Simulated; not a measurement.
# BiO: projected density of states with PBEsol

The system is BiO.

```
Bi O
1.0
     1.99990    1.15464    3.12233
    -1.99990    1.15464    3.12233
     0.00000   -2.30928    3.12233
Bi O
1 1
Direct
  0.00727 0.00727 0.00727
  0.26773 0.26773 0.26773
```

The cell comes from a database or a generator and needn't be the stable form of this composition.

```json
{
  "Program": "unnamed code",
  "Task": "projected density of states",
  "Functional": "PBEsol",
  "Potentials or basis": "built-in PAW",
  "Cutoff": "420 eV (not typed: the program's choice for these potentials)",
  "k mesh": "5 × 5 × 5",
  "Occupations": "fermi-dirac, width 0.05 eV",
  "Spin": "no spin polarisation"
}
```

| Property | Result |
| --- | --- |
| Pressure | -3.0 GPa |
| Largest force | 0.037 eV/Å |
| Band gap on the k mesh | none (metal or under the smearing width) |
| Density of states at the Fermi level | 1.76 states/eV per cell |

Forces on the atoms (eV/Å):
```
Bi   0.000  0.000  0.037
O    0.000  0.000 -0.037
```

Stress tensor (GPa, compression positive):
```
-3.25  0.00  0.00
 0.00 -3.25  0.00
 0.00  0.00 -2.39
```

Levels at points of the mesh, in eV from the Fermi level:
```tsv
k point	band 8	band 9	band 10	band 11	band 12	band 13
(0.00, 0.00, 0.00)	-4.19	-4.19	-3.92	2.25	2.25	2.56
```

States per cell in windows of 1 eV (zero at the Fermi level; states under -8 eV left out):
| from (eV) | total | Bi 6p | O 2p | Bi 6s | O 2s |
| --- | --- | --- | --- | --- | --- |
| -8.0 | 0.00 | 0.00 | 0.00 | 0.00 | 0.00 |
| -7.0 | 0.51 | 0.20 | 0.31 | 0.00 | 0.00 |
| -6.0 | 2.33 | 0.66 | 1.63 | 0.02 | 0.01 |
| -5.0 | 1.34 | 0.21 | 1.09 | 0.01 | 0.01 |
| -4.0 | 1.06 | 0.15 | 0.78 | 0.09 | 0.03 |
| -3.0 | 0.76 | 0.07 | 0.57 | 0.10 | 0.01 |
| -2.0 | 0.20 | 0.14 | 0.03 | 0.01 | 0.01 |
| -1.0 | 0.79 | 0.52 | 0.18 | 0.02 | 0.04 |
| 0.0 | 1.07 | 0.65 | 0.30 | 0.03 | 0.04 |
| 1.0 | 1.09 | 0.78 | 0.19 | 0.01 | 0.04 |
| 2.0 | 2.60 | 2.02 | 0.46 | 0.00 | 0.01 |
| 3.0 | 0.25 | 0.17 | 0.06 | 0.00 | 0.00 |
| 4.0 | 0.06 | 0.00 | 0.00 | 0.00 | 0.00 |
| 5.0 | 0.43 | 0.02 | 0.01 | 0.00 | 0.00 |
| 6.0 | 1.04 | 0.03 | 0.01 | 0.00 | 0.00 |
| 7.0 | 0.47 | 0.01 | 0.01 | 0.00 | 0.00 |

Run time: 2.9 s on 2 threads of Arm Neoverse V1, with other jobs on the host, peak memory 0.29 GiB.

Caveat: the k mesh is coarse (spacing up to 0.39 Å⁻¹), so the values aren't converged; the pressure holds a Pulay correction of +0.3 GPa for the finite cutoff; spin-orbit coupling is left out, which moves the levels of the heavy elements; an odd number of electrons without spin polarisation forces a metal; a magnetic or distorted state may lie lower; the PAW data sets come from PBE, with cores solved anew for the run's functional, which leaves a small shift of forces and pressure.
